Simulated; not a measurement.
All numbers below come from DFT PBE, scalar-relativistic, plane waves, PAW. Settings: cutoff 420 eV, Γ-centred meshes spaced at most about 0.3 Å⁻¹, and about 0.25 Å⁻¹ or finer for metals (2π included), Gaussian smearing. No spin polarisation.

These are static total energies at zero pressure.

Two relaxed structures of Zr2S:

A.

```
Zr S
1.0
     3.55996    0.00000    0.00000
     0.00000    3.55996    0.00000
     0.00000    0.00000    4.99462
Zr S
2 1
Direct
  0.50000 0.50000 0.50000
  0.00000 0.00000 0.00000
  0.50000 0.50000 0.00000
```

B.

```
Zr S
1.0
    -2.02746    2.36934    3.12785
     2.02746   -2.36934    3.12785
     2.02746    2.36934   -3.12785
Zr S
2 1
Direct
  0.75108 0.75108 0.00000
  0.24892 0.24892 0.00000
  0.50000 0.00000 0.50000
```

**Question.** Which would you expect to be lower, and how large is the difference?

**Answer.** A is lower, by 229 meV/atom. A has space group P4/mmm (No. 123), 21.1 Å³/atom and no gap on its mesh; B has space group Immm (No. 71), 20.0 Å³/atom and no gap. Counting S atoms around Zr (those within 1.25 times the shortest such distance or 1.15 times the sum of covalent radii, 1.27 where that leaves under three; a plus sign parts nearer from farther groups; a slash parts the counts of unlike sites), A has Zr 2/4 and B has Zr 2+2. The lower one is the more open, so pressure narrows the difference. In A, around Zr on its first site lie 2 S at 2.50 Å and 12 Zr at 3.55–3.56 Å; Zr on its second site is surrounded by 4 S at 2.52 Å and 12 Zr at 3.55–3.56 Å; S is surrounded by 6 Zr at 2.50–2.52 Å. In B, Zr is surrounded by 2 S at 2.56 Å, 2 S at 2.84 Å and 6 Zr at 3.11–3.14 Å; S has 4 Zr at 2.56 Å and 4 Zr at 2.84 Å. Both come from invented guesses. The lowest form computed isn't among them: it has space group Pnnm (No. 58), 18.7 Å³/atom, is reached from a Materials Project cell and lies 223 meV/atom below the best shown.

Cells relaxed within their symmetry can be saddle points. Some types were kept out of the candidates beforehand, so the set may lack a known form.
